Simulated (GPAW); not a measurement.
Input of a GPAW 26.7.0 run:

run.py

```python
from ase.calculators.mixing import SumCalculator
from ase.filters import FrechetCellFilter
from ase.io import read, write
from ase.optimize import BFGS
from dftd4.ase import DFTD4
from gpaw import GPAW, PW

atoms = read('HfN.xyz')

calc = GPAW(mode=PW(800),
            xc='revPBE',
            kpts={'size': (10, 10, 10), 'gamma': True},
            occupations={'name': 'fermi-dirac', 'width': 0.05},
            nbands=19,
            convergence={'density': 1e-05, 'forces': 0.0001},
            maxiter=150,
            txt='gpaw.txt')
atoms.calc = SumCalculator([calc, DFTD4(method='revpbe')])
opt = BFGS(FrechetCellFilter(atoms), trajectory='relax.traj', logfile='-')
done = opt.run(fmax=0.02, steps=60)
calc.write('gs.gpw')
write('result.traj', atoms)
print('Converged:', done)
print('Cell:', atoms.cell.cellpar().round(4))
print('Volume:', round(atoms.get_volume(), 4))
print(atoms.get_scaled_positions().round(5))
```

The input HfN.xyz:

```xyz
2
Lattice="0.0000000000 2.2560000000 2.2560000000 2.2560000000 0.0000000000 2.2560000000 2.2560000000 2.2560000000 0.0000000000" Properties=species:S:1:pos:R:3 pbc="T T T"
Hf     0.0000000000      0.0000000000      0.0000000000
N      2.2560000000      2.2560000000      2.2560000000
```

Potentials or basis: the program's PAW data sets (release 1.2.1) made for this functional, pw.

Run with:

```bash
$ OMP_NUM_THREADS=1 python run.py
```

(1) Predict the band gap on the k mesh.

(2) Predict the relaxed volume.

(3) Predict the dispersion energy per atom.

Answers

(1) none (metal or under the smearing width).

(2) 11.52 Å³/atom.

(3) -0.490 eV.

Caveat: the real-space grid changes only in steps as the cell moves; pairwise dispersion overbinds metals, which lowers pressure and volume.

Cost: the revPBE+D4 cell relaxation behind this (2 atoms in its input) took 2.2 min of wall time on one thread of Arm Neoverse V1. The host was shared, so the time is rough.
